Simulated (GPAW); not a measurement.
# AlRu: relaxation of cell and atoms with PBEsol

AlRu:

```xyz
2
Lattice="2.9916 0.0000 0.0000 0.0000 2.9916 0.0000 0.0000 0.0000 2.9916" Properties=species:S:1:pos:R:3 pbc="T T T"
Ru    1.4958    1.4958    1.4958
Al    0.0000    0.0000    0.0000
```

| Item | Value |
| --- | --- |
| Program | GPAW 26.7.0 |
| Task | relaxation of cell and atoms |
| Functional | PBEsol |
| Potentials or basis | PAW data sets generated in the run's folder for this functional |
| Cutoff | 600 eV |
| Basis | pw |
| k mesh | 9 × 9 × 9 |
| Occupations | fermi-dirac, width 0.05 eV |
| Spin | no spin polarisation |
| Maxiter | 150 |
| Optimizer | BFGS |
| Fmax | 0.02 eV/Å |
| Max steps | 100 |
| Convergence | density=1e-05 forces=0.0001 |

```yaml
Relaxed_volume: 13.22 Å³/atom
Relaxed_cell: a = 2.979 Å, b = 2.979 Å, c = 2.979 Å, α = 90.00°, β = 90.00°, γ = 90.00°
Space_group_after_relaxing_to_0.05_Å: Pm-3m (No. 221)
Energy_gained_by_relaxing: 1.2 meV/atom
Ionic_steps: 3
Pressure_after_relaxing: 0.0 GPa
Band_gap_on_the_k_mesh: none (metal or under the smearing width)
```

The path:
| step | energy change (eV) | largest force (eV/Å) | pressure (GPa) | volume (Å³) |
| --- | --- | --- | --- | --- |
| 1 | 0.0000 | 0.0000 | -2.57 | 26.77 |
| 2 | -0.0015 | 0.0000 | -1.61 | 26.65 |
| 3 | -0.0024 | 0.0000 | 0.03 | 26.45 |

Final structure:
```
Ru Al
1.0
     2.97947    0.00000    0.00000
     0.00000    2.97947    0.00000
     0.00000    0.00000    2.97947
Ru Al
1 1
Cartesian
  1.4897 1.4897 1.4897
  0.0000 0.0000 0.0000
```

Levels at points of the mesh, in eV from the Fermi level:
| k point | band 8 | band 9 | band 10 | band 11 | band 12 | band 13 |
| --- | --- | --- | --- | --- | --- | --- |
| (0.00, 0.00, 0.00) | 0.25 | 0.25 | 0.25 | 6.21 | 6.21 | 6.21 |

Run time: 44 s on 1 thread of Arm Neoverse V1, with other jobs on the host, peak memory 0.17 GiB.

Caveat: the real-space grid changes only in steps as the cell moves.
